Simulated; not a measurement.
## What a change of settings does to a run on V

The cell is COD entry 1534881, as deposited and not checked against the literature; nothing was relaxed.

First run: DFT, PBE, all-electron PAW with datasets made for the crystal, scalar-relativistic.

Command: `dft run input.yaml --threads 1 --pin off --max-ram 3072MiB --backend cpu --events-out ev --progress --plain --runs-dir out` The run took 14 s on 1 thread of Intel(R) Xeon(R) 6975P-C (Granite Rapids) (shared host), peak memory 0.5 GiB.

```yaml
crystal:
  lattice:
    - [0.0, 1.895, 1.895]
    - [1.895, 0.0, 1.895]
    - [1.895, 1.895, 0.0]
  atoms:
    - { symbol: V, position: [0.0, 0.0, 0.0], spin: 1.5 }
magnetization:
  spin_polarized: true
kpoints:
  mp_grid: { grid: [16, 16, 16] }
  band_path:
    path:
      - [0.0, 0.0, 0.0]
      - [0.5, 0.0, 0.5]
      - [0.625, 0.25, 0.625]
      - [0.375, 0.375, 0.75]
      - [0.0, 0.0, 0.0]
      - [0.5, 0.5, 0.5]
      - [0.5, 0.25, 0.75]
      - [0.5, 0.0, 0.5]
    npoints: 8
scf:
  occupations: { method: fermi_dirac, width: 0.05 }
hamiltonian:
  xc: pbe
  pseudopotentials: { kind: all_electron, datasets: crystal }
output:
  forces: true
  stress: true
  eigenvalues: true
  efg: { contact_densities: true }
```

Result: converged; pressure 3.90 GPa; moment 0.00 μB; 7 SCF iterations.

The input is then changed:

```diff
@@ -9,5 +9,5 @@
   spin_polarized: true
 kpoints:
-  mp_grid: { grid: [16, 16, 16] }
+  mp_grid: { grid: [13, 13, 13] }
   band_path:
     path:
@@ -22,8 +22,9 @@
     npoints: 8
 scf:
-  occupations: { method: fermi_dirac, width: 0.05 }
+  occupations: { method: methfessel_paxton, width: 0.3 }
 hamiltonian:
   xc: pbe
   pseudopotentials: { kind: all_electron, datasets: crystal }
+  hubbard: { sites: [{ species: V, l: d, u_eff: 6.0 }], double_counting: fll }
 output:
   forces: true
```

What does the second run give?

It was refused before any iteration. The program says:
```
Error: 2 input errors — fix all and re-run
  2. hamiltonian.pseudopotentials.datasets: crystal with hamiltonian.hubbard without hamiltonian.hubbard.projectors: augmentation-sphere — beside datasets made for the crystal a Hubbard term projects on shells inside the augmentation spheres: set hamiltonian.hubbard.projectors: augmentation-sphere, with a U that was fitted under it, at the same cutoff radius
```
